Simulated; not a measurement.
## Trial inputs on KNaCl$_{2}$

The reference input for the program (plane-wave DFT with PAW):

```yaml
crystal:
  lattice:
    - [2.0863204489, 1.2045376728, 6.9494889109]
    - [-2.0863204489, 1.2045376728, 6.9494889109]
    - [0.0, -2.4090753456, 6.9494889109]
  atoms:
    - { symbol: K, position: [0.5, 0.5, 0.5] }
    - { symbol: Na, position: [0.0, 0.0, 0.0] }
    - { symbol: Cl, position: [0.7404658, 0.7404658, 0.7404658] }
    - { symbol: Cl, position: [0.2595342, 0.2595342, 0.2595342] }
basis:
  ecutwfc: 420
kpoints:
  mp_grid: { grid: [6, 6, 6] }
hamiltonian:
  xc: pbe
scf:
  occupations: { method: gaussian, width: 0.1 }
output:
  forces: true
  stress: true
  eigenvalues: true
```

Command:

```bash
dft run input.yaml --threads 1 --pin off --max-ram 1331MiB --backend cpu --events-out ev --progress --plain --runs-dir out
```

The run converges in 6 SCF iterations on 32 irreducible k-points: pressure 1.07 GPa, largest force 0.032 eV/Å, gap on the sampled k-points 5.12 eV.

These settings were drawn at random to show what each does; none of the numbers is a converged property of the crystal. Each trial's input is given as a difference from the reference's; energies are extrapolated to zero smearing where there is one, and pressure is positive in compression. Charged cells sit in a uniform background, and their pressures hang on that convention.

Trial 1 (origin moved):

```diff
 crystal:
   atoms:
-    - { symbol: K, position: [0.5, 0.5, 0.5] }
-    - { symbol: Na, position: [0.0, 0.0, 0.0] }
-    - { symbol: Cl, position: [0.7404658, 0.7404658, 0.7404658] }
-    - { symbol: Cl, position: [0.2595342, 0.2595342, 0.2595342] }
+    - { symbol: K, position: [0.668, 1.217, 1.436] }
+    - { symbol: Na, position: [0.168, 0.717, 0.936] }
+    - { symbol: Cl, position: [0.9084658, 1.4574658, 1.6764658] }
+    - { symbol: Cl, position: [0.4275342, 0.9765342, 1.1955342] }
 kpoints:
-  mp_grid: { grid: [6, 6, 6] }
+  mp_grid: { grid: [3, 3, 3] }
 scf:
+  n_extra_bands: 12
```

The run converges in 6 SCF iterations on 6 irreducible k-points: energy 2.12 meV per atom above the reference, pressure 1.10 GPa, largest force 0.033 eV/Å, gap on the sampled k-points 5.12 eV.

Trial 2:

```diff
 basis:
-  ecutwfc: 420
+  ecutwfc: "16 Ha"
```

The run converges in 6 SCF iterations on 32 irreducible k-points: energy 0.02 meV per atom below the reference, pressure 1.07 GPa, largest force 0.032 eV/Å, gap on the sampled k-points 5.12 eV.

Trial 3:

```diff
 basis:
+  ecutrho_ratio: 12
 hamiltonian:
-  xc: pbe
+  xc: lda
```

The run converges in 6 SCF iterations on 32 irreducible k-points: pressure -1.97 GPa, largest force 0.065 eV/Å, gap on the sampled k-points 4.69 eV.

Trial 4:

```diff
+total_charge: 35
 scf:
+  max_iter: 53
```

The program refuses the input:

```text
Error: inconsistent input (total_charge): 35 leaves -3.000 electrons of the 32 valence electrons — a charged cell must keep at least one electron
```

Trial 5:

```diff
 crystal:
+  symmetry: { detect: false }
 basis:
-  ecutwfc: 420
+  ecutwfc: "8 Ha"
 kpoints:
-  mp_grid: { grid: [6, 6, 6] }
+  mp_grid: { kspacing: 0.52 }
 hamiltonian:
-  xc: pbe
+  xc: lda
+  dispersion: d3bj
 scf:
+  mixing: { beta: 0.034, preconditioner: kerker_dos }
+  initial_density: { chi_scale: 0, normalization: atom }
+  max_iter: 30
+  convergence: { dr2_threshold: "1e-11 eV" }
```

The run converges in 10 SCF iterations on 36 irreducible k-points: pressure -3.42 GPa (unreliable at so low a cutoff), largest force 0.060 eV/Å (unreliable too), gap on the sampled k-points 4.68 eV. It warns that the cutoff lies under the recommended one, 420 eV for these potentials; that the dispersion damping is borrowed from another functional.

Trial 6:

```diff
 crystal:
   atoms:
-    - { symbol: Cl, position: [0.7404658, 0.7404658, 0.7404658] }
+    - { symbol: Cl, position: [0.7883970754, 0.6925345246, 0.7404658] }
+  symmetry: { time_reversal: false }
 kpoints:
-  mp_grid: { grid: [6, 6, 6] }
+  mp_grid: { grid: [3, 3, 3] }
 hamiltonian:
+  dispersion: d3bj
 scf:
+  sigma: 0.05
+  max_iter: 58
```

The program refuses the input:

```text
Error: YAML parse error: error: line 21 column 3: unknown field `sigma`, expected one of max_iter, algorithm, n_extra_bands, self_checks, convergence, lower_state_search, omitted_lower_state_checks, lower_solution_reach, mixing, occupations, eigensolver, initial_density, exx
```

Next try, without the unknown key:

```diff
 scf:
-  sigma: 0.05
```

The program refuses the input:

```text
Error: inconsistent input (crystal.symmetry.time_reversal, crystal.symmetry.detect): time_reversal: false is refused where crystal.symmetry.detect is not typed false — with detection left on, false cannot take time reversal from the run: detection, or the section that takes its place, decides whether it is kept …
```

Next try, with these keys changed back:

```diff
 crystal:
   atoms:
-    - { symbol: Cl, position: [0.7883970754, 0.6925345246, 0.7404658] }
+    - { symbol: Cl, position: [0.7404658, 0.7404658, 0.7404658] }
```

The message stays the same; the change is kept.

Next try, with these keys changed back:

```diff
 crystal:
-  symmetry: { time_reversal: false }
```

The run converges in 6 SCF iterations on 6 irreducible k-points: pressure -0.20 GPa, largest force 0.020 eV/Å, gap on the sampled k-points 5.12 eV.

Trial 7:

```diff
 crystal:
+  symmetry: { time_reversal: false }
-basis:
-  ecutwfc: 420
+basis: {}
 kpoints:
-  mp_grid: { grid: [6, 6, 6] }
+  mp_grid: { grid: [3, 3, 3], shift: [0.25, 0.25, 0.25] }
 scf:
+  n_extra_bands: 3
```

The program refuses the input:

```text
Error: inconsistent input (crystal.symmetry.time_reversal, crystal.symmetry.detect): time_reversal: false is refused where crystal.symmetry.detect is not typed false — with detection left on, false cannot take time reversal from the run: detection, or the section that takes its place, decides whether it is kept …
```

Next try, with these keys changed back:

```diff
 crystal:
-  symmetry: { time_reversal: false }
```

The run converges in 6 SCF iterations on 10 irreducible k-points: energy 2.11 meV per atom above the reference, pressure 1.10 GPa, largest force 0.033 eV/Å, gap on the sampled k-points 5.18 eV.

Trial 8:

```diff
 crystal:
   atoms:
-    - { symbol: Cl, position: [0.7404658, 0.7404658, 0.7404658] }
+    - { symbol: Cl, position: [0.7404658, 0.7404658, 0.7404658], spin: 1.0 }
 basis:
-  ecutwfc: 420
+  ecutwfc: 280
 kpoints:
-  mp_grid: { grid: [6, 6, 6] }
+  mp_grid: { grid: [3, 3, 3] }
 scf:
+  lower_state_search: "off"
+  mixing: { beta: 0.058, ndim: 20 }
+  initial_density: { chi_scale: 0, normalization: atom }
+  max_iter: 98
 output:
+  populations: true
+  dos: {}
+magnetization:
+  spin_polarized: true
+  magnetic_field: 300
```

The run converges in 23 SCF iterations on 6 irreducible k-points: pressure 1.09 GPa, largest force 0.022 eV/Å, gap on the sampled k-points 5.08 eV, cell moment 0.00 μB (in the typed magnetic field). It warns that the cutoff lies under the recommended one, 420 eV for these potentials; that the starting moments were lost.